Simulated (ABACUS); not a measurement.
Ti2O:

```xyz
3
Lattice="2.9194 0.0000 0.0000 -1.4597 2.5283 0.0000 0.0000 0.0000 4.7130" Properties=species:S:1:pos:R:3 pbc="T T T"
Ti    0.0000    1.6855    3.3993
Ti    1.4597    0.8428    1.3137
O     0.0000    0.0000    0.0000
```

```yaml
Program: ABACUS 3.10.1
Task: single point
Functional: PBE
Potentials_or_basis: PseudoDojo NC SR 0.4.1 PBE standard
Cutoff: 1361 eV
Density_cutoff: 5442 eV
Basis: DZP LCAO (the cutoffs set its grid)
k_mesh: 10 × 10 × 6
Occupations: fermi-dirac, width 0.05 eV
Spin: no spin polarisation
```

On this cell: pressure 12.4 GPa; largest force 1.154 eV/Å; band gap on the k mesh none (metal or under the smearing width).

The same run follows on a disturbed copy (atoms moved at random, drawn with an rms of 0.05 Å):

```
Ti O
1.0
     2.91940    0.00000    0.00000
    -1.45970    2.52827    0.00000
     0.00000    0.00000    4.71300
Ti O
2 1
Direct
  0.34209 0.66171 0.72915
  0.67207 0.34325 0.28370
  0.01266 0.01127 0.00122
```

**Question.** What does the disturbed cell give?

**Answer.** The energy (extrapolated to zero smearing) moves by -1.5 meV/atom; pressure 12.5 GPa; largest force 1.158 eV/Å; band gap on the k mesh none (metal or under the smearing width).

Forces in eV/Å, atoms in the order of the input:
```
Ti  -0.082  0.219  0.813
Ti   0.112 -0.007 -1.153
O   -0.030 -0.213  0.340
```

Stress tensor (GPa, compression positive):
```
10.92 -0.31  0.12
-0.31 10.49 -0.35
 0.12 -0.35 16.17
```

Caveats: the atomic orbitals were generated for these runs and aren't a published set; the basis of atomic orbitals isn't converged, which shifts pressures, moduli and gaps; semilocal functionals often make such compounds metallic where correlation or magnetic order opens a gap, which also shifts bond lengths; forces of over 1 eV/Å show positions far from the minimum, so gaps and moduli don't describe the material at rest (some runs).

Time and hardware: of two timed runs behind this (PBE single point; inputs of 3 atoms), the shorter took 9.6 s of wall time and the longer 18 s, on 4 MPI ranks of AMD EPYC 7B13 (Zen 3). Launch command: `OMP_NUM_THREADS=1 mpirun -np 4 abacus > log`. The hosts were shared with other jobs.
